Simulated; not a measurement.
Runs of the program on CrBr2. It takes space group C2/m (No. 12, monoclinic). The conventional cell has a = 7.489 Å, b = 3.662 Å, c = 6.507 Å, α = 90.00°, β = 96.41°, γ = 90.00°. Br (site symmetry m) is surrounded by 2 Cr at 2.55 Å. Cr (site symmetry 2/m) has 4 Br at 2.55 Å as nearest neighbours. The cell is a database's computed one.

```tsv
task	level	spin	cell	k mesh	smearing	atoms under strain	points for each segment of the path	gap on the mesh (eV)	pressure (GPa)	moment (μB)	largest force (eV/Å)
elastic constants	LDA	collinear, ferromagnetic start	as given	6 × 6 × 3	gaussian 0.01 eV	relaxed	-	0.40	(b)	4.00	-
band structure	PBEsol	non-collinear, ferromagnetic start, SOC	as given	6 × 6 × 3	fermi-dirac 0.05 eV	-	14	0.55	(a)	4.00	0.39
phonons	LDA	collinear, ferromagnetic start	as given	6 × 6 × 3	gaussian 0.01 eV	-	-	0.41	-	4.00	-
relaxation of cell and atoms	RPBE	collinear, ferromagnetic start	relaxed	8 × 8 × 4	fermi-dirac 0.05 eV	-	-	1.19	0.0	4.00	0.01
band structure	RPBE	collinear, ferromagnetic start	as given	8 × 8 × 4	fermi-dirac 0.05 eV	-	14	0.58	1.6	4.00	0.02
```

Alike in all rows: potentials or basis built-in PAW; cutoff (eV) 420.

Question: Estimate the missing entries.

Answer: (a) -2.3; (b) -2.0.

Caveats: the PAW data sets come from PBE, with cores solved anew for the run's functional, which leaves a small shift of forces and pressure; odd divisions of the mesh miss points on the zone boundary, where band edges often lie, so the gap on the mesh can be too wide (some runs); this functional lacks dispersion, which binds the layers, so the pressure and a relaxed spacing across them are unreliable (some runs); the elastic tensor has a negative eigenvalue, so either the cell is unstable as it stands or the mesh is too thin (some runs); the k mesh misses the band edges, so the gap on the mesh is wider than the one along the path (some runs); the thresholds are loose for stress (some runs); the gap is small at this level, which inflates the dielectric constant (some runs).

A k mesh can miss the band edges, and rows without SOC leave out spin-orbit coupling on Br.

Runs at the PBE level aren't shown here.

Wall-clock times: RPBE band structure (3 atoms), 9.2 s; PBEsol band structure with spin-orbit coupling (3 atoms), 41 s; LDA phonon run, 79 s; LDA elastic-constant run (3 atoms), 1.8 min; RPBE cell relaxation (3 atoms), 2.1 min. They ran on 2 threads of Intel Xeon 6975P-C (Granite Rapids) or Intel Xeon Platinum 8488C (Sapphire Rapids). Launch command: `dft run input.yaml --threads 2 --pin off --max-ram 5632MiB --backend cpu --events-out ev --progress --plain --runs-dir out`. The times give a sense of scale, and aren't a controlled comparison. The hosts were shared, so the times are rough. The program was a development build.
